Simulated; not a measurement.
A plane-wave DFT run (scalar-relativistic PAW potentials unless the input names others): input and command.

```yaml
crystal:
  lattice:
    - [2.8623092274, 0.0, 0.0]
    - [-1.4311546137, 2.3548908792, 0.0]
    - [0.0, 0.0, 9.319616091]
  atoms:
    - { symbol: Al, position: [0.0, 0.0, 0.148764454] }
    - { symbol: Al, position: [0.0, 0.0, 0.851235546] }
    - { symbol: O, position: [0.3333333333, 0.6666666667, 0.2215798693] }
    - { symbol: O, position: [0.6666666667, 0.3333333333, 0.0] }
    - { symbol: O, position: [0.3333333333, 0.6666666667, 0.7784201307] }
basis:
  ecutwfc: 420
  ecutrho_ratio: 4
kpoints:
  mp_grid: { grid: [12, 12, 4] }
hamiltonian:
  xc: pbesol
scf:
  occupations: { method: gaussian, width: 0.05 }
output:
  forces: true
  eigenvalues: true
  stress: true
```

```bash
dft run input.yaml --threads 1 --pin off --max-ram 2560MiB --backend cpu --events-out ev --progress --plain --runs-dir out
```

Abridged log:
```
Basis set: ecut = 420 eV, 1249 PW (Γ), exchange–correlation on 40×40×128 points (8 copies of the dense FFT grid, shifted against one another)
Bands: 17, of which v1, the nominal top of the filled ones, is band 12 counted from 1 (11 counted from 0)
Symmetry: 4 space group operations
k-points: 129 of 576 (time reversal used)
SCF iter   1: F=—  HF=-2738.075951 eV  |F-HF|=—  |Δ(HF+E_count)|=         —  Δρ=1.35e-2  dr2=9.18e-2  ethr=1.77e-3  ⟨swp⟩=8.3  Hψ=15794  notcnv=0
SCF iter   2: F=—  HF=-2738.052991 eV  |F-HF|=—  |Δ(HF+E_count)|=   2.30e-2  Δρ=5.64e-3  dr2=1.35e-2  ethr=3.82e-4  ⟨swp⟩=3.2  Hψ=5562  notcnv=0  defer=129
SCF iter   3: F=—  HF=-2738.049910 eV  |F-HF|=—  |Δ(HF+E_count)|=   3.08e-3  Δρ=1.04e-3  dr2=5.40e-4  ethr=5.63e-5  ⟨swp⟩=3.0  Hψ=4444  notcnv=0
automatic band count: iteration 3 solves 16 bands in place of 17: the levels show a gap, and the empty bands left out lie too high to hold charge; the band table lists the bands solved (type scf.n_extra_bands for more)
SCF iter   4: F=—  HF=-2738.050870 eV  |F-HF|=—  |Δ(HF+E_count)|=   9.60e-4  Δρ=5.49e-4  dr2=1.43e-4  ethr=2.25e-6  ⟨swp⟩=3.6  Hψ=5004  notcnv=0
SCF iter   5: F=—  HF=-2738.050969 eV  |F-HF|=—  |Δ(HF+E_count)|=   9.91e-5  Δρ=1.27e-4  dr2=4.94e-6  ethr=5.97e-7  ⟨swp⟩=2.6  Hψ=4085  notcnv=0
SCF iter   6: F=—  HF=-2738.050898 eV  |F-HF|=—  |Δ(HF+E_count)|=   7.12e-5  Δρ=3.23e-5  dr2=3.47e-7  ethr=2.06e-8  ⟨swp⟩=2.8  Hψ=4242  notcnv=0
SCF iter   7: F=-2738.050898 eV  HF=-2738.050898 eV  |F-HF|=5.20e-9  |Δ(HF+E_count)|=   4.98e-8  Δρ=6.37e-6  dr2=2.04e-8  ethr=4.17e-10  ⟨swp⟩=8.9  Hψ=11711  notcnv=0
SCF 1 converged in 7 iterations: F = -2738.050898 eV  dr2 = 2.04e-8
SCF converged after 7 iterations
Free energy (F): -2738.050898 eV
Harris-Foulkes:  -2738.050898 eV  (|F-HF|=5.20e-9)
Internal energy: -2738.050898 eV  (E = F + TS)
E sigma→0 (E₀):  -2738.050898 eV
Fermi energy:    5.014738 eV
--- Forces (eV/Å), atoms counted from 1 ---
  atom   1  Al     0.00000000    -0.93833464    -0.64785313
  atom   2  Al     0.00000000    -0.93833464     0.64785313
  atom   3  O      0.00000000     0.71487120     0.68022918
  atom   4  O      0.00000000     0.44691585     0.00000000
  atom   5  O      0.00000000     0.71487120    -0.68022918
--- Stress (GPa, compression-positive) ---
        6.398600       0.000000       0.000000
        0.000000      21.362877       0.000000
        0.000000       0.000000       2.563660
  P = ⅓ Tr σ = 10.1084 GPa (101.084 kbar)
```

Apart from outputs and empty bands, the input differs from a reference run on usual settings in basis.ecutrho_ratio: not typed → 4. The reference, at the same geometry (not necessarily relaxed), gave pressure 10.11 GPa, largest force 1.140 eV/Å, gap on the mesh 5.59 eV. This run converged in 7 SCF iterations (reference: 7) with an energy at zero smearing within 0.01 meV/atom of the reference's, pressure 10.11 GPa, largest force 1.140 eV/Å, gap on the mesh 5.59 eV.

Time: 16 s on 1 thread of Intel(R) Xeon(R) Platinum 8259CL CPU @ 2.50GHz (Skylake/Cascade Lake), on a shared host, peak memory 0.47 GiB.